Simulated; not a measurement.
**NiS2: the effect of Hubbard term**

Crystal: NiS2.

```
Ni S
1.0
     1.65674    0.95652    6.14582
    -1.65674    0.95652    6.14582
     0.00000   -1.91303    6.14582
Ni S
1 2
Direct
  0.00000 0.00000 0.00000
  0.39734 0.39734 0.39734
  0.60266 0.60266 0.60266
```

Measurements of this composition are mostly on another form, of space group No. 205.

Alike in all runs:

* Program: an electronic-structure code
* Task: projected density of states
* Functional: r2SCAN
* Potentials or basis: built-in PAW
* Cutoff: 500 eV (not typed: the program's choice for these potentials)
* k mesh: 9 × 9 × 9
* Occupations: fermi-dirac, width 0.05 eV
* Spin: collinear spin, ferromagnetic start
* Starting moments: [1.0, 0.0, 0.0] μB
* Hubbard projectors: ortho-atomic (the default)
* Double counting: fll (the default)

**Question.** One run gave: gap on the mesh none; pressure 5.7 GPa. Which Hubbard term did it use?
A. Ni d U = 8 eV
B. Ni d U = 6 eV
C. Ni d U = 4 eV
D. none
E. Ni d U = 3 eV

**Answer.** B.

```tsv
Hubbard term	gap on the mesh (eV)	pressure (GPa)
none	0.40	0.1
Ni d U = 1 eV	0.39	0.1
Ni d U = 2 eV	0.38	0.2
Ni d U = 3 eV	0.37	0.2
Ni d U = 4 eV	0.35	0.3
Ni d U = 6 eV	none	5.7
Ni d U = 8 eV	none	9.8
```

Caveats: the magnetic or orbital state may not be the lowest; the PAW data sets come from PBE, with cores solved anew for the run's functional, which leaves a small shift of forces and pressure; the density of states is complete only up to the lowest level of the last band computed; the starting moments weren't kept; odd divisions of the mesh miss points on the zone boundary, where band edges often lie, so the gap on the mesh can be too wide (some runs); forces of over 1 eV/Å show positions far from the minimum, so gaps and moduli don't describe the material at rest (some runs).

A k mesh can miss the band edges.

A gap of «none» marks a metal or a gap under the smearing width.

Run times: 7 timed runs behind this (inputs of 3 atoms) took 14 s to 1.9 min of wall time each (median 16 s), on 2 threads of AMD EPYC 9R45 (Zen 5). Launch command: `dft run input.yaml --threads 2 --pin off --max-ram 5632MiB --backend cpu --events-out ev --progress --plain --runs-dir out`. The hosts were shared, so the times are rough. The program was a development build.
